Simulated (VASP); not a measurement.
# Find the fault: MnO₂, DFT+U run

MnO₂, Pnnm (no. 58), 6 atoms in the cell. PBE, DFT+U; PAW potentials Mn_pv, O (PBE set).

VASP stops with «Error reading item LDAUU from file INCAR. Error code was IERR= 5».

The input:

INCAR:
```
SYSTEM = MnO2
PREC = Accurate
ENCUT = 400
EDIFF = 1E-6
NELM = 60
ALGO = Normal
ISMEAR = 0
SIGMA = 0.05
LREAL = .FALSE.
LASPH = .TRUE.
LMAXMIX = 4
LORBIT = 11
LWAVE = .FALSE.
LCHARG = .FALSE.
GGA = PE
ISPIN = 2
MAGMOM = 5 -5 0 0 0 0
ISIF = 2
AMIX = 0.2
BMIX = 1E-4
AMIX_MAG = 0.8
BMIX_MAG = 1E-4
LDAU = .TRUE.
LDAUTYPE = 2
LDAUL = 2 2 2 2 2
LDAUU = 4
LDAUJ = 0 0
LDAUPRINT = 1
```

KPOINTS:
```
Automatic mesh
0
Gamma
  5 5 8
  0 0 0
```

POSCAR:
```
MnO2
1.0
    4.3305759700      0.0000000000      0.0000000000
    0.0000000000      4.4623126700      0.0000000000
    0.0000000000      0.0000000000      2.8624768000
Mn O
2 4
Direct
    0.5000000000      0.5000000000      0.5000000000
    0.0000000000      0.0000000000      0.0000000000
    0.2139923600      0.8229626700      0.5000000000
    0.2860076400      0.3229626700      0.0000000000
    0.7139923600      0.6770373300      0.0000000000
    0.7860076400      0.1770373300      0.5000000000
```

Commands:
```
cat potpaw_PBE.64/Mn_pv/POTCAR potpaw_PBE.64/O/POTCAR > POTCAR
mpirun -np 4 vasp_std > vasp.out
```

## Answer

Cause: wrong count of Hubbard values. LDAUL, LDAUU and LDAUJ need one value for each element in POSCAR.

Changes that mend it:
```
- LDAUL = 2 2 2 2 2
- LDAUU = 4
+ LDAUL = 2 -1
+ LDAUU = 4 0
```

The faulty run was also given a lower NELM, to keep it short.
